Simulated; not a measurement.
Input and command of a calculation (plane waves; scalar-relativistic PAW potentials unless the input names others):

```yaml
crystal:
  lattice:
    - [-1.6051160627, 1.6051160627, -1.6051160627]
    - [-1.6051160627, -1.6051160627, 1.6051160627]
    - [-0.6420464251, 7.0625106759, 5.7784178257]
  atoms:
    - { symbol: Ti, position: [-0.35, 0.0, 0.875] }
    - { symbol: Ti, position: [0.45, 0.5, 0.125] }
    - { symbol: Ti, position: [-0.15, 0.0, 0.375] }
    - { symbol: Ti, position: [0.25, 0.5, 0.625] }
basis:
  ecutwfc: 420
kpoints:
  mp_grid: { grid: [22, 22, 7] }
hamiltonian:
  x: pbesol
scf:
  occupations: { method: gaussian, width: 0.15 }
  max_iter: 100
output:
  forces: true
  eigenvalues: true
  stress: true
```

```bash
dft run input.yaml --threads 2 --pin off --max-ram 5120MiB --backend cpu --events-out ev --progress --plain --runs-dir out
```

Q: Will this input run?

A: The program refuses it, because of a misspelt key (the key hamiltonian.xc typed as x). With the key spelt rightly it is accepted.

Abridged log:
```
Error: YAML parse error: error: line 16 column 3: unknown field `x`, expected one of xc, dispersion, noncollinear_xc, pseudopotentials, hubbard, deformation_potential_offset, integrals
  --> <input>:16:3
   |
14 |   mp_grid: { grid: [22, 22, 7] }
15 | hamiltonian:
16 |   x: pbesol
   |   ^ unknown field `x`, expected one of xc, dispersion, noncollinear_xc, pseudopotentials, hubbard, deformation_potential_offset, integrals
17 | scf:
18 |   occupations: { method: gaussian, width: 0.15 }
   |
```